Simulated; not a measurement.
**Point defect: Ni on a Zr site in ZrO$_{2}$**

The calculation used DFT PBEsol, scalar-relativistic, plane waves, PAW. Settings: 420 eV cutoff, 2×2×2 k-mesh, shifted by half a step, Gaussian smearing of 0.01 eV, collinear spin.

Host crystal, relaxed:

```yaml
crystal:
  lattice:
    - [5.12822, 0.00000, -0.00739]
    - [0.00000, 5.21127, 0.00000]
    - [-0.87703, 0.00000, 5.22230]
  atoms:
    - { symbol: Zr, position: [0.72281, 0.95676, 0.79061] }
    - { symbol: Zr, position: [0.72281, 0.54324, 0.29061] }
    - { symbol: Zr, position: [0.27719, 0.45676, 0.70939] }
    - { symbol: Zr, position: [0.27719, 0.04324, 0.20939] }
    - { symbol: O, position: [0.07003, 0.16343, 0.84124] }
    - { symbol: O, position: [0.07003, 0.33657, 0.34124] }
    - { symbol: O, position: [0.55139, 0.25773, 0.02034] }
    - { symbol: O, position: [0.44861, 0.75773, 0.47966] }
    - { symbol: O, position: [0.55139, 0.24227, 0.52034] }
    - { symbol: O, position: [0.44861, 0.74227, 0.97966] }
    - { symbol: O, position: [0.92997, 0.66343, 0.65876] }
    - { symbol: O, position: [0.92997, 0.83657, 0.15876] }
```

Supercell of 24 atoms, rows in host cell vectors: -1 0 -1; 1 1 0; 1 -1 0. Atoms relax at the host's cell from a start displaced at random by 0.05 Å near the defect, so other minima may exist. The cell is small, so energies carry finite-size errors of tenths of an eV. The host's Kohn–Sham gap is 3.59 eV.

Defect: Ni on a Zr site at (0.723, 0.957, 0.791) of the host cell, charge +1.

Give the relaxed supercell.

```
CELL_PARAMETERS angstrom
-4.25119 0.00000 -5.21492
5.12822 5.21127 -0.00739
5.12822 -5.21127 -0.00739
ATOMIC_POSITIONS crystal
Ni 0.15531 0.44386 0.45437
Zr 0.21597 0.95053 0.99505
Zr 0.70929 0.49473 0.94120
Zr 0.72354 0.99728 0.45547
Zr 0.29702 0.01436 0.55686
Zr 0.28474 0.51291 0.07494
Zr 0.79166 0.05603 0.01904
Zr 0.78433 0.55223 0.50866
O 0.14147 0.68591 0.50853
O 0.13816 0.19674 0.00425
O 0.64965 0.01409 0.69612
O 0.62936 0.51830 0.18332
O 0.97751 0.40184 0.15116
O 0.97342 0.88407 0.62269
O 0.56754 0.34411 0.63111
O 0.53502 0.85972 0.12422
O 0.47851 0.12989 0.89744
O 0.45176 0.60007 0.40449
O 0.05150 0.14297 0.37459
O 0.03277 0.61470 0.87360
O 0.34402 0.46925 0.73643
O 0.36708 0.99358 0.31067
O 0.85927 0.81179 0.99351
O 0.86105 0.31255 0.47084
```
Around the defect: 1 O at 1.83 Å, 1 O at 1.84 Å, 1 O at 1.86 Å, 1 O at 1.94 Å, 1 O at 1.98 Å, 1 O at 2.01 Å, 1 O at 2.92 Å. The run ended with a moment of 1.00 μB, which may not be the ground spin state.

Wall-clock times with 24 atoms in the input, where recorded: PBEsol single point, 2.7 s on 4 threads of Arm Neoverse V2; PBEsol relaxation (3 runs), 67 s to 2.2 min each on 4 threads of Intel Xeon 6975P-C (Granite Rapids). Launch command: `dft run input.yaml --threads 4 --pin off --max-ram 10240MiB --backend cpu --events-out ev --progress --plain --runs-dir out`. The times give a sense of scale, and aren't a controlled comparison. The machines were shared with other jobs. The program was a development build.
